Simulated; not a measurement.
Input and command of a calculation (plane waves; scalar-relativistic PAW potentials unless the input names others):

```yaml
crystal:
  lattice:
    - [4.5840574806, -7.9398204613, 0.0]
    - [-4.5840574806, -7.9398204613, 0.0]
    - [0.0, -5.2932136409, -7.9843782878]
  atoms:
    - { symbol: Tl, position: [0.5, 0.5, 0.0] }
    - { symbol: Tl, position: [0.0, 0.5, 0.0] }
    - { symbol: Tl, position: [0.5, 0.0, 0.0] }
    - { symbol: Tl, position: [0.0, 0.0, 0.0] }
    - { symbol: Bi, position: [0.5, 0.0, 0.5] }
    - { symbol: Bi, position: [0.0, 0.5, 0.5] }
    - { symbol: Bi, position: [0.5, 0.5, 0.5] }
    - { symbol: Te, position: [0.2587436997, 0.2587436997, 0.7240116973] }
    - { symbol: Te, position: [0.7420261442, 0.2715544201, 0.7444347543] }
    - { symbol: Te, position: [0.2715544201, 0.7420261442, 0.7444347543] }
    - { symbol: Te, position: [0.7423591483, 0.7423591483, 0.7439660427] }
    - { symbol: Te, position: [0.7412563003, 0.7412563003, 0.2759883027] }
    - { symbol: Te, position: [0.2579738558, 0.7284455799, 0.2555652457] }
    - { symbol: Te, position: [0.7284455799, 0.2579738558, 0.2555652457] }
    - { symbol: Te, position: [0.2576408517, 0.2576408517, 0.2560339573] }
basis:
  ecutwfc: 420
kpoints:
  mp_grid: { grid: [3, 3, 4] }
hamiltonian:
  xc: pbe
scf:
  occupations: { method: gaussian, width: 0.05 }
  max_iter: 5
output:
  forces: true
  eigenvalues: true
  stress: true
```

```bash
dft run input.yaml --threads 4 --pin off --max-ram 9216MiB --backend cpu --events-out ev --progress --plain --runs-dir out
```

Abridged log:
```
Basis set: ecut = 420 eV, 11307 PW (Γ), exchange–correlation on 128×128×144 points (8 copies of the dense FFT grid, shifted against one another)
Bands: 135, of which v1, the nominal top of the filled ones, is band 113 counted from 1 (112 counted from 0)
Symmetry: 4 space group operations
k-points: 14 of 36
SCF iter   1: F=—  HF=-138808.471110 eV  |F-HF|=—  |Δ(HF+E_count)|=         —  Δρ=2.02e-3  dr2=4.62e-2  ethr=1.77e-3  ⟨swp⟩=6.2  Hψ=7407  notcnv=0  defer=36
SCF iter   2: F=—  HF=-138808.453333 eV  |F-HF|=—  |Δ(HF+E_count)|=   1.78e-2  Δρ=7.64e-4  dr2=4.00e-3  ethr=2.05e-5  ⟨swp⟩=2.0  Hψ=3252  notcnv=0  defer=167
SCF iter   3: F=—  HF=-138808.453271 eV  |F-HF|=—  |Δ(HF+E_count)|=   6.20e-5  Δρ=2.88e-4  dr2=5.79e-4  ethr=1.78e-6  ⟨swp⟩=8.2  Hψ=12103  notcnv=0
SCF iter   4: F=—  HF=-138808.453151 eV  |F-HF|=—  |Δ(HF+E_count)|=   1.20e-4  Δρ=8.63e-5  dr2=8.72e-5  ethr=2.57e-7  ⟨swp⟩=4.0  Hψ=7525  notcnv=0
SCF iter   5: F=—  HF=-138808.453141 eV  |F-HF|=—  |Δ(HF+E_count)|=   9.80e-6  Δρ=4.07e-5  dr2=2.19e-5  ethr=3.88e-8  ⟨swp⟩=3.5  Hψ=6432  notcnv=0
```

Question: What is wrong with this input?

Answer: The fault is too few SCF iterations (scf.max_iter: not typed → 5, the first being the value of the sound run). Setting it back cures it. The log, from which this was withheld above, says: «Error: did not converge after 5 iterations: dr2 = 2.19e-5 (threshold 1.00e-7), under the density mixer `msr1`, which `scf.mixing.algorithm: auto` chose by the deck's other keys (type `scf.mixing.algorithm: msr1` to keep it); raise `scf.max_iter`, which need not help a stalled SCF, or adjust the mixing (`scf.mixing`) or, under a smearing, its width (`scf.occupations.width` …» The run stopped without converging. A reference run on usual settings, whose relaxation ended at this geometry, converged, and the end of its own relaxation has pressure -1.53 GPa, largest force 0.005 eV/Å, no gap on the mesh (its cell was held, or driven to that pressure on purpose).

It took 21 s on 4 threads of Arm Neoverse V1, with other jobs on the host, peak memory 2.2 GiB.